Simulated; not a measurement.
Br2 on a (110) slab of ZrO₂ (Fm-3m (No. 225)), 4 planes, outer planes ZrO2 (top) and ZrO2 (bottom), 1 a cell of 37.0 Å², relaxed and still whole (its atoms last):

```xyz
26
Lattice="7.2348 0.0000 0.0000 0.0000 5.1158 0.0000 0.0000 0.0000 23.8214" Properties=species:S:1:pos:R:3 pbc="T T T"
Zr    1.8087    2.5579    8.0000
Zr    5.4261    2.5579    8.0000
O     3.6174    3.8368    8.0000
O     0.0000    3.8368    8.0000
O     3.6174    1.2789    8.0000
O     0.0000    1.2789    8.0000
Zr    3.6174    0.0000    9.8087
Zr    0.0000    0.0000    9.8087
O     5.4261    1.2789    9.8087
O     1.8087    1.2789    9.8087
O     5.4261    3.8368    9.8087
O     1.8087    3.8368    9.8087
Zr    5.4262    2.5615   11.8346
Zr    1.8088    2.5606   11.8774
O     0.0099    3.8350   11.6434
O     3.6076    3.8350   11.6434
O     0.0114    1.2870   11.6429
O     3.6061    1.2870   11.6429
Zr   -0.0116    0.0040   13.2782
Zr    3.6292    0.0041   13.2781
O     1.8088    1.2362   13.4873
O     5.4261    1.2388   13.4248
O     1.8087    3.8871   13.4855
O     5.4263    3.8842   13.4281
Br    6.7057    0.0293   16.2193
Br    4.1473    0.0288   16.2195
```

Method: DFT PBE, scalar-relativistic, plane waves, PAW. Cutoff 420 eV; k points 2×3×1 on the computed 26-atom cell (Γ-centred); Gaussian smearing, width 0.05 eV; no spin polarisation. A dipole correction removes the field between periodic images along c.

It binds with 0.56 eV a molecule against the clean slab and the free molecule (no zero-point or thermal terms); its shortest contact is Br–Zr 2.99 Å. Take first-order desorption with no barrier to adsorption, no reaction on the face and an assumed prefactor of 10^13 s⁻¹.

(1) How long does a molecule stay at 573 K?

(2) Where does its peak lie in a desorption experiment heated at 5 K/s?

(3) Is this physisorption or chemisorption?

This functional has no dispersion correction, so weak binding is underestimated.

Answers

(1) τ = ν⁻¹·exp(E/k_BT) with k_BT = 0.0494 eV: E/k_BT = 11.3, so τ ≈ 8×10^-9 s. At about one hit a site a second (10⁻⁶ mbar) the coverage is near τ × 1 s⁻¹, so a layer needs roughly 1×10^2 mbar.

(2) The peak obeys E/(k_B·T_p²) = (ν/β)·exp(−E/k_BT_p). Solving gives T_p ≈ 215 K (E/k_BT_p = 30.3). An error of 0.1 eV in E moves it by about 38 K, and larger molecules have larger prefactors, which lowers it.

(3) The tightest contact, Br–Zr 2.99 Å, is 1.01 times the sum of covalent radii, and deformation and lateral interaction add up to +0.54 eV. This is chemisorption.

The reference crystal is the fluorite-type form of ZrO2, which isn't its usual structure.

Cost: 7 runs of about 47 core-minutes in all, on Intel Xeon Platinum 8259CL (Skylake/Cascade Lake) (shared hosts).